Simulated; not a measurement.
# NiSe: one candidate structure, part 2 of 3

Aim: relax NiSe from this start, structure listed in a database for this formula (R3m, No. 160), and see where it ends.

DFT PBE, scalar-relativistic, plane waves, PAW. The steps go on from the part before.

## (3) Relaxing cell and atoms

input.yaml reads:

```yaml
crystal:
  lattice:
    - [4.9729293444, 2.8711220957, 1.1053224391]
    - [-4.9729293444, 2.8711220957, 1.1053224391]
    - [0.0, -5.7422441913, 1.1053224391]
  atoms:
    - { symbol: Ni, position: [0.73745072, 0.99279585, 0.99279585] }
    - { symbol: Ni, position: [0.99279585, 0.99279585, 0.73745072] }
    - { symbol: Ni, position: [0.99279585, 0.73745072, 0.99279585] }
    - { symbol: Se, position: [0.61414697, 0.27540631, 0.27540631] }
    - { symbol: Se, position: [0.27540631, 0.27540631, 0.61414697] }
    - { symbol: Se, position: [0.27540631, 0.61414697, 0.27540631] }
basis:
  ecutwfc: 420
kpoints:
  mp_grid: { grid: [12, 12, 12] }
hamiltonian:
  xc: pbe
scf:
  occupations: { method: gaussian, width: 0.1 }
output:
  forces: true
  stress: true
  eigenvalues: true
  write_density: true
  write_potential: true
  elf: true
  volumetric_format: npy
relax:
  adjacent_minimum: "off"
  f_tol: 0.01
  max_steps: 80
  cell: { stress_tol: 0.05 }
```

Run with:

```sh
> dft run input.yaml --threads 4 --pin off --max-ram 8192MiB --backend cpu --events-out ev --progress --plain --runs-dir out
```

The program printed:

```text
Warning: RAYON_NUM_THREADS=4 ignored (pool sized by the plan → 4); use --threads N
Engine: dft, x86_64-unknown-linux-gnu
Pseudopotentials: kind: paw
Pseudopotential: Ni, paw, valence charge 18, recommended cutoff 420 eV (normal), Ni.paw
Pseudopotential: Se, paw, valence charge 16, recommended cutoff 420 eV (normal), Se.paw
Functional definition: PBE
  parameter kappa = 0.804
  parameter beta = 0.06672455060314922
  exchange = pbe_x(kappa = kappa, mu = beta*pi^2/3)
  correlation = pbe_c(beta = beta)
Crystal: 6 atoms, lattice volume = 94.690 Å³
Basis set: ecut = 420 eV, 1857 PW (Γ), exchange–correlation on 80×80×80 points (8 copies of the dense FFT grid, shifted against one another)
Bands: 62, of which v1, the nominal top of the filled ones, is band 51 counted from 1 (50 counted from 0)
Symmetry: 6 space group operations
Space group: R3m (ITA 160), of the structure as read, at distance tolerance 4.6e-5 Å
k-points: 189 of 1728 (time reversal used)
Non-local potential: Ni, projectors of the file, l = 0: 3, l = 1: 2, l = 2: 3, l = 3: 1
Non-local potential: Se, projectors of the file, l = 0: 2, l = 1: 2, l = 2: 3, l = 3: 1
PAW form: soft (Blöchl's): semilocal exchange-correlation on the pseudo side does not see the compensation charge
PAW one-centre angular grid: Ni, 590 points (default); XC on 64 Gauss nodes
PAW one-centre angular grid: Se, 590 points (default); XC on 64 Gauss nodes
Initial density: superposition of atomic densities (neutral atoms: chi_scale 0, normalization atom), corrected by the library's trained network
Initial wavefunctions: pseudopotential atomic-orbital guess
Functional: x = pbe(κ = 0.804, μ = 0.2195149727645171), c = pbe(β = 0.06672455060314922)
SCF iter   1: F=—  HF=-33928.096608 eV  |F-HF|=—  |Δ(HF+E_count)|=         —  Δρ=4.83e-3  dr2=1.14e-2  ethr=1.77e-3  ⟨swp⟩=5.1  Hψ=40640  notcnv=0  defer=86
preconditioner: auto → LDOS  [metal: Δε(μ)=0.008 eV  Ē_g=9.264 eV  σ=0.100 eV  W_gap=0.05  n_scr=42 (ndim 8)  ℏωp=26.4 eV  f_vac=0.025  D(μ)=3.30/eV (n_scr^D=24)  β→1.0]
SCF iter   2: F=—  HF=-33928.096722 eV  |F-HF|=—  |Δ(HF+E_count)|=   1.14e-4  Δρ=3.04e-3  dr2=5.95e-3  ethr=1.12e-5  ⟨swp⟩=2.0  Hψ=23828  notcnv=0  defer=429
SCF iter   3: F=—  HF=-33928.095095 eV  |F-HF|=—  |Δ(HF+E_count)|=   1.63e-3  Δρ=6.60e-4  dr2=5.01e-4  ethr=5.83e-6  ⟨swp⟩=2.0  Hψ=15185  notcnv=0  defer=429
SCF iter   4: F=—  HF=-33928.095029 eV  |F-HF|=—  |Δ(HF+E_count)|=   6.63e-5  Δρ=2.11e-4  dr2=2.42e-5  ethr=4.91e-7  ⟨swp⟩=2.0  Hψ=14915  notcnv=0  defer=429
SCF iter   5: F=—  HF=-33928.095030 eV  |F-HF|=—  |Δ(HF+E_count)|=   1.47e-6  Δρ=4.49e-5  dr2=1.49e-6  ethr=2.37e-8  ⟨swp⟩=2.0  Hψ=14640  notcnv=0  defer=429
SCF iter   6: F=—  HF=-33928.095030 eV  |F-HF|=—  |Δ(HF+E_count)|=   1.99e-7  Δρ=3.06e-5  dr2=6.00e-7  ethr=1.46e-9  ⟨swp⟩=2.0  Hψ=20226  notcnv=0  defer=429
SCF iter   7: F=-33928.095030 eV  HF=-33928.095030 eV  |F-HF|=3.82e-8  |Δ(HF+E_count)|=   1.46e-9  Δρ=8.90e-6  dr2=5.06e-8  ethr=9.80e-11  ⟨swp⟩=11.8  Hψ=90294  notcnv=0
SCF 1 converged in 7 iterations: F = -33928.095030 eV  dr2 = 5.06e-8
relax step   1: F+E_penalty+E_count = -33928.09503021 eV  Δ(F+E_penalty+E_count) = +0.000e0 eV  max|allowed force component| = 1.510e-1 eV/Å  Δτ_max = 0.0000 Å  P = +2.739 GPa  Ω = 94.690 Å³  (7 SCF iters, dr2 threshold 1.00e-7 eV, accepted)
Crystal: 6 atoms, lattice volume = 96.154 Å³
Basis set: ecut = 420 eV, 1911 PW (Γ), exchange–correlation on 80×80×80 points (8 copies of the dense FFT grid, shifted against one another)
Initial density: handed on by an earlier stage of this run
Initial wavefunctions: those handed on with the density
iter 1 solved again at ethr=2.19e-5 eV; its pass at ethr=3.10e-3 eV (dr2=2.24e-2 eV) is discarded
SCF iter   1: F=—  HF=-33928.114983 eV  |F-HF|=—  |Δ(HF+E_count)|=         —  Δρ=4.02e-3  dr2=2.16e-2  ethr=2.19e-5  ⟨swp⟩=1.3  Hψ=46982  notcnv=0
preconditioner: auto → LDOS  [metal: Δε(μ)=0.016 eV  Ē_g=9.158 eV  σ=0.100 eV  W_gap=0.09  n_scr=42 (ndim 8)  ℏωp=26.2 eV  f_vac=0.029  D(μ)=3.40/eV (n_scr^D=30)  β→1.0]
SCF iter   2: F=—  HF=-33928.112935 eV  |F-HF|=—  |Δ(HF+E_count)|=   2.05e-3  Δρ=1.72e-3  dr2=5.15e-3  ethr=2.12e-5  ⟨swp⟩=2.0  Hψ=16954  notcnv=0
SCF iter   3: F=—  HF=-33928.111927 eV  |F-HF|=—  |Δ(HF+E_count)|=   1.01e-3  Δρ=3.59e-4  dr2=4.01e-4  ethr=5.05e-6  ⟨swp⟩=2.0  Hψ=15638  notcnv=0
SCF iter   4: F=—  HF=-33928.111823 eV  |F-HF|=—  |Δ(HF+E_count)|=   1.03e-4  Δρ=2.09e-4  dr2=2.47e-5  ethr=3.93e-7  ⟨swp⟩=2.0  Hψ=15646  notcnv=0
SCF iter   5: F=—  HF=-33928.111821 eV  |F-HF|=—  |Δ(HF+E_count)|=   1.96e-6  Δρ=9.02e-5  dr2=4.30e-6  ethr=2.42e-8  ⟨swp⟩=2.0  Hψ=17471  notcnv=0
SCF iter   6: F=—  HF=-33928.111822 eV  |F-HF|=—  |Δ(HF+E_count)|=   6.80e-7  Δρ=3.33e-5  dr2=6.93e-7  ethr=4.22e-9  ⟨swp⟩=1.1  Hψ=11744  notcnv=0
SCF iter   7: F=-33928.111822 eV  HF=-33928.111822 eV  |F-HF|=1.23e-8  |Δ(HF+E_count)|=   5.14e-8  Δρ=5.50e-6  dr2=2.07e-8  ethr=5.88e-10  ⟨swp⟩=8.9  Hψ=77322  notcnv=0
SCF 2 converged in 7 iterations: F = -33928.111822 eV  dr2 = 2.07e-8
relax step   2: F+E_penalty+E_count = -33928.11182203 eV  Δ(F+E_penalty+E_count) = -1.679e-2 eV  max|allowed force component| = 7.161e-2 eV/Å  Δτ_max = 0.0025 Å  P = +0.851 GPa  Ω = 96.154 Å³  energy of the carried Pulay correction = -2.892e-4 eV  (7 SCF iters, dr2 threshold 6.00e-7 eV, accepted)
Crystal: 6 atoms, lattice volume = 96.786 Å³
iter 1 solved again at ethr=4.11e-6 eV; its pass at ethr=3.10e-3 eV (dr2=4.19e-3 eV) is discarded
SCF iter   1: F=—  HF=-33928.114680 eV  |F-HF|=—  |Δ(HF+E_count)|=         —  Δρ=1.79e-3  dr2=4.26e-3  ethr=4.11e-6  ⟨swp⟩=2.0  Hψ=46801  notcnv=0
preconditioner: auto → LDOS  [metal: Δε(μ)=0.015 eV  Ē_g=9.122 eV  σ=0.100 eV  W_gap=0.08  n_scr=42 (ndim 8)  ℏωp=26.2 eV  f_vac=0.029  D(μ)=3.41/eV (n_scr^D=30)  β→1.0]
SCF iter   2: F=—  HF=-33928.114297 eV  |F-HF|=—  |Δ(HF+E_count)|=   3.83e-4  Δρ=8.18e-4  dr2=1.20e-3  ethr=4.11e-6  ⟨swp⟩=2.0  Hψ=15634  notcnv=0
SCF iter   3: F=—  HF=-33928.114039 eV  |F-HF|=—  |Δ(HF+E_count)|=   2.57e-4  Δρ=2.08e-4  dr2=1.32e-4  ethr=1.18e-6  ⟨swp⟩=2.0  Hψ=15638  notcnv=0
SCF iter   4: F=—  HF=-33928.113991 eV  |F-HF|=—  |Δ(HF+E_count)|=   4.81e-5  Δρ=1.02e-4  dr2=6.42e-6  ethr=1.29e-7  ⟨swp⟩=2.0  Hψ=15630  notcnv=0
SCF iter   5: F=—  HF=-33928.113991 eV  |F-HF|=—  |Δ(HF+E_count)|=   3.56e-7  Δρ=3.86e-5  dr2=7.74e-7  ethr=6.30e-9  ⟨swp⟩=2.0  Hψ=14733  notcnv=0
SCF iter   6: F=-33928.113991 eV  HF=-33928.113991 eV  |F-HF|=1.04e-7  |Δ(HF+E_count)|=   1.08e-7  Δρ=1.72e-5  dr2=1.69e-7  ethr=5.88e-10  ⟨swp⟩=9.1  Hψ=80611  notcnv=0
SCF 3 converged in 6 iterations: F = -33928.113991 eV  dr2 = 1.69e-7
relax step   3: F+E_penalty+E_count = -33928.11399087 eV  Δ(F+E_penalty+E_count) = -2.169e-3 eV  max|allowed force component| = 1.512e-2 eV/Å  Δτ_max = 0.0032 Å  P = +0.025 GPa  Ω = 96.786 Å³  energy of the carried Pulay correction = -4.126e-4 eV  (6 SCF iters, dr2 threshold 6.00e-7 eV, accepted)
Crystal: 6 atoms, lattice volume = 96.816 Å³
iter 1 solved again at ethr=1.59e-7 eV; its pass at ethr=3.10e-3 eV (dr2=1.62e-4 eV) is discarded
SCF iter   1: F=—  HF=-33928.114068 eV  |F-HF|=—  |Δ(HF+E_count)|=         —  Δρ=3.34e-4  dr2=1.61e-4  ethr=1.59e-7  ⟨swp⟩=2.0  Hψ=45560  notcnv=0
preconditioner: auto → LDOS  [metal: Δε(μ)=0.013 eV  Ē_g=9.126 eV  σ=0.100 eV  W_gap=0.07  n_scr=42 (ndim 8)  ℏωp=26.1 eV  f_vac=0.028  D(μ)=3.39/eV (n_scr^D=30)  β→1.0]
SCF iter   2: F=—  HF=-33928.114117 eV  |F-HF|=—  |Δ(HF+E_count)|=   4.84e-5  Δρ=3.12e-4  dr2=2.87e-4  ethr=1.58e-7  ⟨swp⟩=2.0  Hψ=19743  notcnv=0
SCF iter   3: F=—  HF=-33928.114038 eV  |F-HF|=—  |Δ(HF+E_count)|=   7.81e-5  Δρ=9.00e-5  dr2=2.33e-5  ethr=1.58e-7  ⟨swp⟩=2.0  Hψ=15626  notcnv=0
SCF iter   4: F=—  HF=-33928.114028 eV  |F-HF|=—  |Δ(HF+E_count)|=   1.09e-5  Δρ=3.87e-5  dr2=7.81e-7  ethr=2.29e-8  ⟨swp⟩=2.0  Hψ=15626  notcnv=0
SCF iter   5: F=—  HF=-33928.114024 eV  |F-HF|=—  |Δ(HF+E_count)|=   4.03e-6  Δρ=3.47e-6  dr2=3.01e-9  ethr=1.40e-11  ⟨swp⟩=7.1  Hψ=82438  notcnv=0
SCF iter   6: F=-33928.114024 eV  HF=-33928.114024 eV  |F-HF|=4.80e-10  |Δ(HF+E_count)|=   3.35e-9  Δρ=9.91e-7  dr2=6.69e-10  ethr=2.95e-12  ⟨swp⟩=5.0  Hψ=68008  notcnv=0
SCF 4 converged in 6 iterations: F = -33928.114024 eV  dr2 = 6.69e-10
relax step   4: F+E_penalty+E_count = -33928.11402359 eV  Δ(F+E_penalty+E_count) = -3.271e-5 eV  max|allowed force component| = 4.215e-3 eV/Å  Δτ_max = 0.0012 Å  P = -0.014 GPa  Ω = 96.816 Å³  energy of the carried Pulay correction = -4.184e-4 eV  (6 SCF iters, dr2 threshold 1.43e-8 eV, accepted)
Initial wavefunctions: pseudopotential atomic-orbital guess (no wavefunctions were taken with the density)
iter 1 solved again at ethr=2.12e-7 eV; its pass at ethr=3.10e-3 eV (dr2=2.17e-4 eV) is discarded
SCF iter   1: F=—  HF=-33928.110224 eV  |F-HF|=—  |Δ(HF+E_count)|=         —  Δρ=7.49e-4  dr2=1.21e-5  ethr=2.12e-7  ⟨swp⟩=3.1  Hψ=71497  notcnv=0
preconditioner: auto → LDOS  [metal: Δε(μ)=0.013 eV  Ē_g=9.127 eV  σ=0.100 eV  W_gap=0.07  n_scr=42 (ndim 8)  ℏωp=26.1 eV  f_vac=0.028  D(μ)=3.39/eV (n_scr^D=30)  β→1.0]
SCF iter   2: F=—  HF=-33928.114397 eV  |F-HF|=—  |Δ(HF+E_count)|=   4.17e-3  Δρ=7.50e-5  dr2=3.83e-6  ethr=1.18e-8  ⟨swp⟩=2.0  Hψ=16485  notcnv=0
SCF iter   3: F=—  HF=-33928.114397 eV  |F-HF|=—  |Δ(HF+E_count)|=   3.82e-8  Δρ=7.01e-5  dr2=2.75e-6  ethr=3.76e-9  ⟨swp⟩=2.0  Hψ=20840  notcnv=0
SCF iter   4: F=—  HF=-33928.114396 eV  |F-HF|=—  |Δ(HF+E_count)|=   5.29e-7  Δρ=9.86e-6  dr2=5.49e-8  ethr=2.69e-9  ⟨swp⟩=2.0  Hψ=15105  notcnv=0
SCF iter   5: F=—  HF=-33928.114396 eV  |F-HF|=—  |Δ(HF+E_count)|=  8.73e-11  Δρ=1.93e-6  dr2=4.99e-9  ethr=5.38e-11  ⟨swp⟩=2.1  Hψ=15364  notcnv=0
SCF iter   6: F=—  HF=-33928.114396 eV  |F-HF|=—  |Δ(HF+E_count)|=  7.35e-10  Δρ=4.50e-7  dr2=1.16e-10  ethr=4.89e-12  ⟨swp⟩=2.0  Hψ=17887  notcnv=0
SCF iter   7: F=-33928.114396 eV  HF=-33928.114396 eV  |F-HF|=2.18e-11  |Δ(HF+E_count)|=  1.31e-10  Δρ=1.05e-7  dr2=1.04e-11  ethr=1.00e-12  ⟨swp⟩=6.7  Hψ=60482  notcnv=0
SCF 5 converged in 7 iterations: F = -33928.114396 eV  dr2 = 1.04e-11
relax step   5: F+E_penalty+E_count = -33928.11439604 eV  Δ(F+E_penalty+E_count) = -3.725e-4 eV  max|allowed force component| = 4.174e-3 eV/Å  Δτ_max = 0.0000 Å  P = -0.019 GPa  Ω = 96.816 Å³  stress off target by 1.94e-2 GPa  SCF on the basis re-selected at this cell (its energy is not comparable with the rows above)  (7 SCF iters)
basis re-selected at this cell: Δ(F+E_penalty+E_count) = -3.725e-4 eV, ΔP = -0.006 GPa vs the last step (what re-selecting the basis moved, of the pressure what is left beyond the Pulay correction that the steps carried, after the strain that the cell walked since its last selection, with what the two solves' SCF thresholds leave and, on support functions, any second-order correction that the steps lacked; it is no measure of the basis error at this ecutwfc). This SCF's stress stands 1.94e-2 GPa from its target on what of the cell is left free (relax.cell.stress_tol is 5.00e-2 GPa) and its largest allowed force component is 4.17e-3 eV/Å (relax.f_tol is 1.00e-2 eV/Å): within both
SCF converged after 7 iterations
Free energy (F): -33928.114396 eV
Harris-Foulkes:  -33928.114396 eV  (|F-HF|=2.18e-11)
Internal energy: -33928.097462 eV  (E = F + TS)
E sigma→0 (E₀):  -33928.105929 eV
Entropy (-TS):   -0.016934 eV (-2.822 meV/atom)
Fermi energy:    13.267126 eV
--- Per-component energies (eV) ---
  E_band       = -2073.290517
  E_kinetic    = 1205.684547
  E_local      = -19299.977055  (includes V_loc(G=0)·N_el)
  E_nonlocal   = 138.371025
  E_hartree    = 8725.553627
  E_xc         = -565.788254
  E_vxc        = -621.295556  (∫ρ·V_xc dr)
  E_paw        = -10638.717466  (= ΣΔE_a)
  E_vpaw       = -947.180313  (= ΣTr[D̂ρ^β])
  E_aug_tail   = -0.000240  (compensation charges beyond the density's cutoff)
  E_ewald      = -13493.223646
  E_smearing   = -0.016934  (= −TS)
  E_closure    = -0.000000  (closes the sum)
  Σ components = -33928.114396   (vs F -33928.114396, Δ=0.00e0)
--- Forces (eV/Å), atoms counted from 1 ---
  atom   1  Ni    -0.00220796    -0.00127476     0.00024538
  atom   2  Ni     0.00000000     0.00254953     0.00024538
  atom   3  Ni     0.00220796    -0.00127476     0.00024538
  atom   4  Se     0.00361506     0.00208716    -0.00024371
  atom   5  Se     0.00000000    -0.00417431    -0.00024371
  atom   6  Se    -0.00361506     0.00208716    -0.00024371
  max |Σ_I F_I| component: 4.99e-6 eV/Å
--- Stress (GPa, compression-positive) ---
       -0.019382      -0.000000       0.000000
       -0.000000      -0.019382       0.000000
        0.000000       0.000000      -0.018596
  P = ⅓ Tr σ = -0.0191 GPa (-0.191 kbar)
--- Band table (eV; the first three rows and the last of 189) ---
  k-point 0: bands = ["-90.0761", "-90.0705", "-90.0705", "-50.5618", "-50.5618", "-50.5452", "-50.5403", "-50.5391", "-50.5391", "-50.3996", "-50.3504", "-50.3504", "-35.2246", "-35.2241", "-35.2241", "-35.2218", "-35.2215", "-35.2215", "-35.2158", "-35.2158", "-35.2149", "-35.2073", "-35.2073", "-35.2068", "-35.2062", "-35.2061", "-35.2061", "-2.1680", "-0.3407", "-0.3407", "7.2013", "7.2013", "7.2809", "8.2352", "9.5750", "9.5750", "10.0301", "10.0301", "10.0527", "10.3078", "10.9612", "11.3018", "11.3018", "11.3289", "11.6419", "11.6419", "11.8797", "11.8797", "12.5307", "13.1038", "14.1244", "14.1244", "14.2908", "14.2908", "16.3866", "19.3094", "19.3094", "20.7229", "21.4980", "21.7521", "21.7521", "22.4952"]
  k-point 1: bands = ["-90.0761", "-90.0705", "-90.0705", "-50.5618", "-50.5618", "-50.5454", "-50.5403", "-50.5393", "-50.5393", "-50.3996", "-50.3503", "-50.3503", "-35.2245", "-35.2241", "-35.2241", "-35.2218", "-35.2214", "-35.2214", "-35.2158", "-35.2158", "-35.2149", "-35.2073", "-35.2073", "-35.2068", "-35.2062", "-35.2060", "-35.2060", "-2.0940", "-0.3157", "-0.3091", "7.1200", "7.2409", "7.5023", "8.3264", "9.4274", "9.4391", "9.8541", "9.9804", "10.0314", "10.2994", "10.9556", "11.3274", "11.3507", "11.3772", "11.6176", "11.6244", "11.8700", "11.8901", "12.5605", "12.8067", "13.5830", "13.6309", "14.4695", "14.4921", "16.9681", "19.8344", "19.8701", "20.0865", "21.0681", "21.2777", "21.7810", "22.5031"]
  k-point 2: bands = ["-90.0761", "-90.0705", "-90.0705", "-50.5617", "-50.5617", "-50.5461", "-50.5402", "-50.5399", "-50.5399", "-50.3996", "-50.3503", "-50.3503", "-35.2243", "-35.2239", "-35.2239", "-35.2217", "-35.2212", "-35.2212", "-35.2159", "-35.2159", "-35.2150", "-35.2074", "-35.2074", "-35.2068", "-35.2061", "-35.2059", "-35.2058", "-1.8792", "-0.2463", "-0.2198", "7.1345", "7.3665", "7.8667", "8.5517", "9.0023", "9.1003", "9.1792", "9.8610", "10.0216", "10.3504", "10.9755", "11.3553", "11.4265", "11.4955", "11.5753", "11.5997", "11.8488", "11.9252", "12.4147", "12.6487", "12.9469", "12.9880", "14.4700", "14.5662", "18.0209", "18.8543", "19.5374", "20.1169", "21.3948", "21.6097", "22.2382", "22.3652"]
  k-point 188: bands = ["-90.0760", "-90.0704", "-90.0704", "-50.5615", "-50.5615", "-50.5486", "-50.5423", "-50.5423", "-50.5399", "-50.3993", "-50.3502", "-50.3502", "-35.2244", "-35.2236", "-35.2236", "-35.2209", "-35.2198", "-35.2198", "-35.2159", "-35.2159", "-35.2158", "-35.2078", "-35.2078", "-35.2063", "-35.2056", "-35.2051", "-35.2051", "-0.1741", "-0.1741", "-0.1513", "6.3846", "6.9274", "6.9274", "8.1464", "8.7131", "8.7131", "9.6762", "9.6762", "9.8182", "10.6399", "11.1108", "11.2786", "11.2786", "11.5980", "11.5980", "11.6592", "11.8271", "11.8271", "12.0518", "12.5406", "12.5406", "13.5469", "13.5469", "14.8153", "16.5376", "18.0547", "18.0547", "19.8549", "19.8549", "19.9387", "21.0852", "21.1887"]
--- Relaxed structure (4 steps of the walk, 4 accepted, 1 SCFs on fresh bases) ---
  F+E_penalty+E_count = -33928.11439604 eV   max|allowed force component| = 4.174e-3 eV/Å   (the final SCF, on the basis selected at the relaxed cell)
  cell:  # Å, volume = 96.8155 Å³
    - [5.009076489396943, 2.8919916595615462, 1.1138815010866407]
    - [-5.009076489396943, 2.8919916595615462, 1.1138815010866407]
    - [-1.2136424249939534e-21, -5.783983319072706, 1.1138815012174628]
  atoms:
    - { symbol: Ni, position: [0.7367112322659986, 0.9930521536932105, 0.9930521536932106] }
    - { symbol: Ni, position: [0.9930521536932104, 0.9930521536932104, 0.7367112322659984] }
    - { symbol: Ni, position: [0.9930521536932105, 0.7367112322659986, 0.9930521536932106] }
    - { symbol: Se, position: [0.614432068424696, 0.2753772009614418, 0.2753772009614418] }
    - { symbol: Se, position: [0.27537720096144175, 0.27537720096144175, 0.614432068424696] }
    - { symbol: Se, position: [0.2753772009614418, 0.614432068424696, 0.2753772009614418] }
```

Wall time 5.3 min (4 threads of AMD EPYC (Zen 3), shared host); peak memory 1.1 GiB.

Relaxation path:

```
step  energy from step 1 (eV/cell)  largest force component (eV/Å)  pressure (GPa)  volume (Å³)
   1                        0.0000                          0.1510            2.74        94.69
   2                       -0.0168                          0.0716            0.85        96.15
   3                       -0.0190                          0.0151            0.02        96.79
   4                       -0.0190                          0.0042           -0.01        96.82
   5                       -0.0194                          0.0042           -0.02        96.82
```

Step 1 is the start. Step 5 repeats the geometry before it on a plane-wave basis chosen anew for that cell, so its energy need not be comparable with the rows above.

Lengths and angles in the start's conventional setting:

|  | before | after | change |
| --- | --- | --- | --- |
| a (Å) | 9.946 | 10.018 | +0.7 % |
| b (Å) | 9.946 | 10.018 | +0.7 % |
| c (Å) | 3.316 | 3.342 | +0.8 % |
| volume (Å³/atom) | 15.78 | 16.14 | +2.2 % |
| shortest distance (Å) | 2.371 | 2.391 | +0.9 % |
| space group (0.01 Å) | R3m | R3m | same |

Forces and stress were held to the start's 6 operations: a distortion of lower symmetry was not tested.

Axes a, b and c in the maps are those of this run's conventional cell (a, b, c = 10.018, 10.018, 3.342 Å).

Density in a lattice plane of the grid's cell (edges 10.02 and 3.34 Å, at 0.107 of the third edge), which holds Se.

Values in e/Å³, 6 rows by 12 columns:
```
 0.94  2.75  0.26  0.14  0.06  0.16  2.18  6.87  0.31  0.06  0.11  0.22
 0.34  0.38  0.51  0.55  0.13  0.18  3.79 15.45  0.35  0.09  0.41  0.60
 0.31  0.20  2.04  7.44  0.34  0.17  0.68  0.98  0.25  0.19  2.70  6.07
 0.34  0.21  3.54 16.73  0.44  0.18  0.22  0.23  0.19  0.26  5.12 13.36
 0.37  0.36  0.73  0.98  0.24  0.16  0.17  0.17  0.17  0.18  0.67  0.97
 0.85  2.31  0.31  0.20  0.09  0.14  0.46  0.57  0.20  0.08  0.16  0.28
```
Columns run along the first of these edges and rows up along the second, over one cell in 12 and 6 even steps from the bottom left corner. Atoms in the plane (fractional): Se at (0.23, 0.39), Se at (0.55, 0.72), Se at (0.89, 0.39).

ELF in the same plane.

Ten even steps from '0' (0.05) to '9' (0.78):
```
232122100059957982001221
211389973049824982058996
512795697227999851499579
613882498312344311598249
311599986211222111379998
132134321126999841013442
```
Columns run along the first of these edges and rows up along the second, over one cell in 24 and 6 even steps from the bottom left corner. Atoms in the plane (fractional): Se at (0.23, 0.39), Se at (0.55, 0.72), Se at (0.89, 0.39).

Both are smooth fields of the valence electrons: close to the nuclei they are not physical.

The highest ELF values outside the cores: 0.82 on the Se–Ni line, 0.9 Å from Se.

(Part 2 of 3 ends here.)
